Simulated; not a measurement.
Fe$_{2}$C: do energies and stresses tell the same story?

The calculation used an electronic-structure code, DFT PBE, scalar-relativistic, plane waves, PAW.

Cutoff 420 eV; k points 8×8×12 on the computed 6-atom cell (Γ-centred); Gaussian smearing, width 0.10 eV; collinear spin from starting moments 1.73 1.73 1.73 1.73 -0.12 -0.12 μB.

Relaxed cell: Pnnm, a = 4.270 Å, b = 4.709 Å, c = 2.816 Å, α = 90.00°, β = 90.00°, γ = 90.00°, 6 atoms in the primitive cell. Whether it is the stable form of this composition wasn't checked.

Energies at zero smearing and pressures from the stress tensor, at volumes with shape and atoms relaxed:
| V (Å³/atom) | E − E(first) (meV/atom) | P (GPa) |
| --- | --- | --- |
| 8.303 | 0.00 | 38.65 |
| 8.586 | -56.81 | 26.09 |
| 8.869 | -93.28 | 15.85 |
| 9.152 | -113.44 | 7.28 |
| 9.435 | -119.64 | -0.02 |
| 9.718 | -113.98 | -6.28 |
| 10.001 | -98.13 | -11.51 |
| 10.378 | -64.20 | -17.18 |

**Question.** Check P = −dE/dV between neighbouring volumes, and get the bulk modulus from the pressures alone.

**Answer.** With 1 eV/Å³ = 160.2 GPa:
| middle V (Å³/atom) | −ΔE/ΔV (GPa) | mean P (GPa) |
| --- | --- | --- |
| 8.444 | 32.157 | 32.370 |
| 8.727 | 20.645 | 20.970 |
| 9.010 | 11.412 | 11.564 |
| 9.293 | 3.510 | 3.627 |
| 9.576 | -3.208 | -3.149 |
| 9.859 | -8.970 | -8.890 |
| 10.190 | -14.406 | -14.345 |

The two differ by 0.33 GPa at most. The mean of two end pressures misses the average over a step by about ΔV² P″/12, up to 0.20 GPa here; with that taken off 0.17 GPa remains. The stress is the derivative of the free energy, not of the energy at zero smearing, and with free energies 0.08 GPa remains. The largest site moment goes from 1.25 to 1.76 μB along the series, which bends P(V). Around V = 9.435 Å³/atom, the two neighbours give B = −V ΔP/ΔV = 9.435 × 13.55 / 0.566 = 225.9 GPa, against B0 = 223.4 GPa from the Birch–Murnaghan fit of the energies.

Only parallel moments were tried here.

Only this magnetic start was tried.

Cost: 9 runs of about 38 core-minutes in all, on Arm Neoverse V2 (shared hosts).